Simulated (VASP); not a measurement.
# MnH2O2 (Pyrochroite) (P-3m1) in VASP: further runs

Runs on MnH2O2 (Pyrochroite). Level: PBE. Tasks: single point.

Program: VASP 6.6.1. These are calculated values, not measurements. Logs are shortened: lines on timing, memory, paths and dates and some standing lists are left out, and cuts for length are marked.

## (1) The structure

It takes space group P-3m1 (No. 164, trigonal). The conventional cell has a = 3.250 Å, b = 3.250 Å, c = 4.480 Å, α = 90.00°, β = 90.00°, γ = 120.00°. Mn (site symmetry -3m) has 6 O at 2.13 Å as nearest neighbours. O (site symmetry 3m) is surrounded by 1 H at 0.99 Å. Around H (site symmetry 3m) lie 1 O at 0.99 Å.

## (2) Single point, PBE, collinear spin, ferromagnetic start

The input, INCAR:

```
  ADDGRID = F
  ALGO = Normal
  EDIFF = 1E-4
  ENCUT = 500
  GGA = PE
  ISIF = 2
  ISMEAR = 0
  ISPIN = 2
  LASPH = T
  LCHARG = F
  LMAXMIX = 4
  LORBIT = 11
  LREAL = F
  LWAVE = F
  MAGMOM = 4 0 0 0 0
  NELM = 100
  PREC = Accurate
  SIGMA = 0.05
```

The input, KPOINTS:

```
k-points
0
Gamma
  7 7 5
```

The input, POSCAR:

```
MnH2O2
1.0
    3.2500000000      0.0000000000      0.0000000000
   -1.6250000000      2.8145825623      0.0000000000
    0.0000000000      0.0000000000      4.4800000000
Mn O H
1 2 2
Direct
    0.0000000000      0.0000000000      0.0000000000
    0.6666666667      0.3333333333      0.7740000000
    0.3333333333      0.6666666667      0.2260000000
    0.6666666667      0.3333333333      0.5540000000
    0.3333333333      0.6666666667      0.4460000000
```

Potentials or basis: VASP PAW PBE potentials, release 64 (Mn_pv, O, H).

Launch:

```
$ cat potpaw_PBE.64/Mn_pv/POTCAR potpaw_PBE.64/O/POTCAR potpaw_PBE.64/H/POTCAR > POTCAR
$ mpirun -np 1 vasp_std > vasp.out
```

OUTCAR:

```text
EDIFF = 1E-4
   ENCUT = 500
   GGA = PE
   ISIF = 2
   ISMEAR = 0
   ISPIN = 2
   LASPH = T
   LORBIT = 11
   LREAL = F
   NELM = 100
   PREC = Accurate

 Found     32 irreducible k-points:

 Following reciprocal coordinates:
            Coordinates               Weight
  0.000000  0.000000  0.000000      1.000000
  0.142857  0.000000  0.000000      6.000000
  0.285714 -0.000000  0.000000      6.000000
  0.428571 -0.000000  0.000000      6.000000
  0.142857  0.142857  0.000000      6.000000
  0.285714  0.142857  0.000000     12.000000
   k-points           NKPTS =     32   k-points in BZ     NKDIM =     32   number of bands    NBANDS=     19
   number of dos      NEDOS =    301   number of ions     NIONS =      5
   total plane-waves  NPLWV =  20736
   dimension x,y,z NGX =    24 NGY =   24 NGZ =   36
   dimension x,y,z NGXF=    48 NGYF=   48 NGZF=   72
   ions per type =               1   2   2
   NGX,Y,Z   is equivalent  to a cutoff of  12.28, 12.28, 13.36 a.u.
   NGXF,Y,Z  is equivalent  to a cutoff of  24.55, 24.55, 26.72 a.u.
 SYSTEM =  unknown system
   PREC   = accura    normal or accurate (medium, high low for compatibility)
   ISTART =      0    job   : 0-new  1-cont  2-samecut
   ICHARG =      2    charge: 1-file 2-atom 10-const
   ISPIN  =      2    spin polarized calculation?
   LNONCOLLINEAR =      F non collinear calculations
   LSORBIT =      F    spin-orbit coupling
   LASPH  =      T    aspherical Exc in radial PAW
   ENCUT  =  500.0 eV  36.75 Ry    6.06 a.u.   5.93  5.93  8.17*2*pi/ulx,y,z
   NELM   =    100;   NELMIN=  2; NELMDL= -5     # of ELM steps
   EDIFF  = 0.1E-03   stopping-criterion for ELM
   LREAL  =      F    real-space projection
   EDIFFG = 0.1E-02   stopping-criterion for IOM
   NSW    =      0    number of steps for IOM
   IBRION =     -1    ionic relax: 0-MD 1-quasi-New 2-CG
   NFREE  =      0    steps in history (QN), initial steepest desc. (CG)
   ISIF   =      2    stress and relaxation
   ISYM   =      2    0-nonsym 1-usesym 2-fastsym
   POTIM  = 0.5000    time-step for ionic-motion
   TEBEG  =    0.0;   TEEND  =   0.0 temperature during run
   PSTRESS=    0.0 pullay stress
   NELECT =      27.0000    total number of electrons
   NUPDOWN=      -1.0000    fix difference up-down
   EMIN   =  10.00;   EMAX   =-10.00  energy-range for DOS
   EFERMI =   0.00;   METHOD = LEGACY
   ISMEAR =     0;   SIGMA  =   0.05  broadening in eV -4-tet -1-fermi 0-gaus
   EFERMI_NEDOS =   21; number of points for ismear=-14 and -15
   IALGO  =     38    algorithm
   IMIX   =      4    mixing-type and parameters
     AMIX     =   0.40;   BMIX     =  1.00
     AMIX_MAG =   1.60;   BMIX_MAG =  1.00
  volume/ion in A,a.u.               =       8.20        55.31
  Fermi-wavevector in a.u.,A,eV,Ry     =   1.424528  2.691967 27.610027  2.029280
  Thomas-Fermi vector in A             =   2.545009
   LORBIT       =     11    0 simple, 1 ext, 2 COOP (PROOUT), +10 PAW based schemes
   GGA     = PE    functional components
   LHFCALC =     F    Hartree Fock is set to
   AEXX    =    0.0000 exact exchange contribution
   IVDW    =     0    specifies the selected vdW correction
   LEPSILON=     F    determine dielectric tensor
   LRPA    =     F    only Hartree local field effects (RPA)
 spin polarized calculation
 Gauss-broadening in eV      SIGMA  =   0.05
  energy-cutoff  :      500.00
  volume of cell :       40.98
 maximum number of plane-waves:      1051
   NGX = 11   NGY = 11   NGZ = 17

 number of electron      27.0000032 magnetization       5.0002248

 Free energy of the ion-electron system (eV)
  ---------------------------------------------------
  ext. energy  EPLUGINS =         0.00000000
  ---------------------------------------------------
  free energy    TOTEN  =       -31.05314878 eV

  energy without entropy =      -31.05314876  energy(sigma->0) =      -31.05314877

 E-fermi :   5.3590     XC(G=0): -10.4938

 val. band max:        5.2001121227   @ k =   0.0000   0.0000   0.4000
 cond. band min:       5.5070156507   @ k =   0.0000   0.0000   0.0000
 fundamental gap:      0.3069035280
 Fermi energy:         5.3589504865

 spin component 1

 k-point     1 :       0.0000    0.0000    0.0000
  band No.  band energies     occupation
      1     -45.0469      1.00000
      2     -44.9472      1.00000
      3     -44.9472      1.00000
      4     -16.8471      1.00000
      5     -15.4268      1.00000
      6      -5.4798      1.00000
[... 11 lines left out ...]
     18       9.1032      0.00000
     19      14.3166      0.00000

 k-point     2 :       0.1429    0.0000    0.0000
  band No.  band energies     occupation
      1     -45.0459      1.00000
      2     -44.9541      1.00000
      3     -44.9489      1.00000
      4     -16.7289      1.00000
      5     -15.4573      1.00000
      6      -5.2699      1.00000
[... 11 lines left out ...]
     18       9.8599      0.00000
     19      14.1499      0.00000

 k-point     3 :       0.2857   -0.0000    0.0000
  band No.  band energies     occupation
      1     -45.0436      1.00000
      2     -44.9696      1.00000
      3     -44.9525      1.00000
      4     -16.4309      1.00000
      5     -15.5508      1.00000
      6      -4.7144      1.00000
[... 11 lines left out ...]
     18      11.1866      0.00000
     19      13.0523      0.00000

 k-point     4 :       0.4286   -0.0000    0.0000
  band No.  band energies     occupation
      1     -45.0418      1.00000
      2     -44.9820      1.00000
      3     -44.9555      1.00000
      4     -16.1051      1.00000
      5     -15.7028      1.00000
      6      -4.0278      1.00000
[... 11 lines left out ...]
     18      11.4141      0.00000
     19      12.0614      0.00000

 k-point     5 :       0.1429    0.1429    0.0000
  band No.  band energies     occupation
      1     -45.0442      1.00000
      2     -44.9643      1.00000
      3     -44.9525      1.00000
      4     -16.5213      1.00000
      5     -15.5182      1.00000
      6      -4.8883      1.00000
[... 11 lines left out ...]
     18      10.8864      0.00000
     19      13.5445      0.00000

 k-point     6 :       0.2857    0.1429    0.0000
  band No.  band energies     occupation
      1     -45.0422      1.00000
      2     -44.9763      1.00000
      3     -44.9578      1.00000
      4     -16.2080      1.00000
      5     -15.6379      1.00000
      6      -4.2746      1.00000
[... 11 lines left out ...]
     18      11.6151      0.00000
     19      12.4709      0.00000

 [... further k-points ...]

 spin component 2

 k-point     1 :       0.0000    0.0000    0.0000
  band No.  band energies     occupation
      1     -40.2184      1.00000
      2     -40.0974      1.00000
      3     -40.0974      1.00000
      4     -16.6270      1.00000
      5     -15.2244      1.00000
      6      -5.1319      1.00000
[... 11 lines left out ...]
     18       9.7352      0.00000
     19      15.2431      0.00000

 k-point     2 :       0.1429    0.0000    0.0000
  band No.  band energies     occupation
      1     -40.2169      1.00000
      2     -40.1068      1.00000
      3     -40.0996      1.00000
      4     -16.5110      1.00000
      5     -15.2537      1.00000
      6      -4.9350      1.00000
[... 11 lines left out ...]
     18      10.6362      0.00000
     19      15.2117      0.00000

 k-point     3 :       0.2857   -0.0000    0.0000
  band No.  band energies     occupation
      1     -40.2134      1.00000
      2     -40.1280      1.00000
      3     -40.1044      1.00000
      4     -16.2188      1.00000
      5     -15.3447      1.00000
      6      -4.4138      1.00000
[... 11 lines left out ...]
     18      11.9055      0.00000
     19      14.2056      0.00000

 k-point     4 :       0.4286   -0.0000    0.0000
  band No.  band energies     occupation
      1     -40.2107      1.00000
      2     -40.1448      1.00000
      3     -40.1083      1.00000
      4     -15.8999      1.00000
      5     -15.4936      1.00000
      6      -3.7797      1.00000
[... 11 lines left out ...]
     18      11.9283      0.00000
     19      13.4726      0.00000

 k-point     5 :       0.1429    0.1429    0.0000
  band No.  band energies     occupation
      1     -40.2144      1.00000
      2     -40.1208      1.00000
      3     -40.1044      1.00000
      4     -16.3074      1.00000
      5     -15.3129      1.00000
      6      -4.5768      1.00000
[... 11 lines left out ...]
     18      11.6378      0.00000
     19      14.7682      0.00000

 k-point     6 :       0.2857    0.1429    0.0000
  band No.  band energies     occupation
      1     -40.2113      1.00000
      2     -40.1370      1.00000
      3     -40.1115      1.00000
      4     -16.0000      1.00000
      5     -15.4308      1.00000
      6      -3.9979      1.00000
[... 11 lines left out ...]
     18      12.1530      0.00000
     19      13.6853      0.00000

 [... further k-points ...]

------------------------ aborting loop because EDIFF is reached ----------------------------------------

  FORCE on cell =-STRESS in cart. coord.  units (eV):
  Direction    XX          YY          ZZ          XY          YZ          ZX
  --------------------------------------------------------------------------------------
  -------------------------------------------------------------------------------------
  Total        3.2727645      3.2727645      1.9812807     -0.0000000      0.0000000      0.0000000
  in kB      127.9528513    127.9528513     77.4606637     -0.0000000      0.0000000      0.0000000
  external PRESSURE =     111.1221221 kB  Pullay stress =       0.0000000 kB

 VOLUME and BASIS-vectors are now :
 -----------------------------------------------------------------------------
  energy-cutoff  :      500.00
  volume of cell :       40.98
      direct lattice vectors                 reciprocal lattice vectors
     3.250000000  0.000000000  0.000000000     0.307692308  0.177646237  0.000000000
    -1.625000000  2.814582562  0.000000000     0.000000000  0.355292473  0.000000000
     0.000000000  0.000000000  4.480000000     0.000000000  0.000000000  0.223214286

 POSITION                                       TOTAL-FORCE (eV/Angst)
 -----------------------------------------------------------------------------------
      0.00000      0.00000      0.00000        -0.000000      0.000000     -0.000000
      1.62500      0.93819      3.46752        -0.000000      0.000000     -1.264282
     -0.00000      1.87639      1.01248         0.000000     -0.000000      1.264282
      1.62500      0.93819      2.48192        -0.000000     -0.000000      0.384052
     -0.00000      1.87639      1.99808        -0.000000      0.000000     -0.384052
 -----------------------------------------------------------------------------------
    total drift:                               -0.000000      0.000000      0.000000

  FREE ENERGIE OF THE ION-ELECTRON SYSTEM (eV)
  ---------------------------------------------------
  free  energy   TOTEN  =       -31.0531487760 eV

  energy  without entropy=      -31.0531487575  energy(sigma->0) =      -31.05314877

 total charge

# of ion       s       p       d       tot
------------------------------------------
    1        0.210   6.204   4.979  11.393
    2        1.561   3.570   0.000   5.131
    3        1.561   3.570   0.000   5.131
    4        0.606   0.119   0.000   0.724
    5        0.606   0.119   0.000   0.724
--------------------------------------------------
tot          4.543  13.582   4.979  23.104

 magnetization (x)

# of ion       s       p       d       tot
------------------------------------------
    1        0.026   0.027   4.431   4.484
    2        0.018   0.081   0.000   0.099
    3        0.018   0.081   0.000   0.099
    4        0.007   0.003   0.000   0.010
    5        0.007   0.003   0.000   0.010
--------------------------------------------------
tot          0.077   0.194   4.431   4.703
```

Run time: 28 s. Hardware: 1 thread of Intel Xeon 6975P-C (Granite Rapids), shared host; peak memory 0.19 GiB.

The run converged, but some of its settings lie outside the range that counts as converged, so its numbers aren't taken as properties of the crystal.

What came out:

```
Free energy                                           : -31.0531 eV
Pressure                                              : 11.1 GPa
Largest force                                         : 1.264 eV/Å
Band gap on the k mesh                                : 0.31 eV, indirect (least direct gap 0.47 eV)
Net moment                                            : 5.00 μB per cell
Site moments                                          : Mn +4.48; O +0.10; H +0.01 μB
Valence electrons inside the program's atomic spheres : Mn 11.39; O 5.13; H 0.72
```

Caveat: an odd mesh through Γ misses points on the zone boundary, where band edges often lie; a cell with one magnetic atom can't hold antiferromagnetic order, which such compounds often take; forces of over 1 eV/Å show positions far from the minimum, so gaps and moduli don't describe the material at rest.

## (3) Single point, PBE, collinear spin, ferromagnetic start

INCAR is that of step 2.

KPOINTS is that of step 2.

The input, POSCAR:

```
MnH2O2
1.0
    3.2500000000      0.0000000000      0.0000000000
   -1.6250000000      2.8145825623      0.0000000000
    0.0000000000      0.0000000000      4.4800000000
Mn O H
1 2 2
Direct
    0.0320340000      0.0048070000      0.0073130000
    0.6651600000      0.2989960000      0.7797920000
    0.3278260000      0.6568010000      0.2227110000
    0.6398940000      0.3018500000      0.5609210000
    0.3098290000      0.6458780000      0.4516750000
```

Potentials or basis: VASP PAW PBE potentials, release 64 (Mn_pv, O, H).

Launch:

```
$ cat potpaw_PBE.64/Mn_pv/POTCAR potpaw_PBE.64/O/POTCAR potpaw_PBE.64/H/POTCAR > POTCAR
$ mpirun -np 1 vasp_std > vasp.out
```

It took 67 s on 1 thread of Intel Xeon 6975P-C (Granite Rapids), shared host; peak memory 0.27 GiB.

These settings aren't checked as converged: the numbers below hold their error.

What came out:

```yaml
Free_energy: -30.9090 eV
Pressure: 11.2 GPa
Largest_force: 3.117 eV/Å
Band_gap_on_the_k_mesh: 0.06 eV, indirect (least direct gap 0.22 eV)
Net_moment: 5.00 μB per cell
Site_moments: Mn +4.47; O +0.10; H +0.01 μB
Valence_electrons_inside_the_program's_atomic_spheres: Mn 11.42; O 5.13, 5.11; H 0.73, 0.66
```

Caveat: an odd mesh through Γ misses points on the zone boundary, where band edges often lie; a cell with one magnetic atom can't hold antiferromagnetic order, which such compounds often take.

## (4) Single point, PBE, collinear spin, ferromagnetic start

Edit INCAR of step 3 so:

```diff
@@ -2,3 +2,3 @@
   ALGO = Normal
-  EDIFF = 1E-4
+  EDIFF = 1E-6
   ENCUT = 500
```

The input, KPOINTS:

```
k-points
0
Gamma
  8 8 5
```

The input, POSCAR:

```
MnH2O2
1.0
    3.2500000000      0.0000000000      0.0000000000
   -1.6250000000      2.8145825623      0.0000000000
    0.0000000000      0.0000000000      4.4800000000
Mn O H
1 2 2
Direct
    0.0000000000      0.0000000000      0.0000000000
    0.6666666667      0.3333333333      0.7740000000
    0.3333333333      0.6666666667      0.2260000000
    0.6666666667      0.3333333333      0.5540000000
    0.3333333333      0.6666666667      0.4460000000
```

Launch:

```
$ cat potpaw_PBE.64/Mn_pv/POTCAR potpaw_PBE.64/O/POTCAR potpaw_PBE.64/H/POTCAR > POTCAR
$ mpirun -np 1 vasp_std > vasp.out
```

Wall time 35 s (1 thread of Intel Xeon 6975P-C (Granite Rapids), shared host); peak memory 0.19 GiB.

The run converged, but some of its settings lie outside the range that counts as converged, so its numbers aren't taken as properties of the crystal.

What came out:

* Free energy: -31.0534 eV
* Pressure: 11.0 GPa
* Largest force: 1.264 eV/Å
* Band gap on the k mesh: 0.31 eV, indirect (least direct gap 0.47 eV)
* Net moment: 5.00 μB per cell
* Site moments: Mn +4.48; O +0.10; H +0.01 μB
* Valence electrons inside the program's atomic spheres: Mn 11.39; O 5.13; H 0.72

Caveat: an odd mesh through Γ misses points on the zone boundary, where band edges often lie; a cell with one magnetic atom can't hold antiferromagnetic order, which such compounds often take; forces of over 1 eV/Å show positions far from the minimum, so gaps and moduli don't describe the material at rest.

## (5) For comparison

An earlier run on the cell as given: functional PBE; potentials or basis VASP PAW PBE potentials, release 64 (Mn_pv, O, H); cutoff 520 eV; k mesh 9 × 9 × 6; occupations fermi-dirac, width 0.05 eV; collinear spin, ferromagnetic start; starting moments [4.0, 0.0, 0.0, 0.0, 0.0] μB.

- Pressure: 11.1 GPa
- Largest force: 1.264 eV/Å
- Band gap on the k mesh: 0.29 eV, indirect (least direct gap 0.47 eV)
- Net moment: 5.00 μB per cell
- Site moments: Mn +4.48; O +0.10; H +0.01 μB
- Valence electrons inside the program's atomic spheres: Mn 11.39; O 5.13; H 0.72
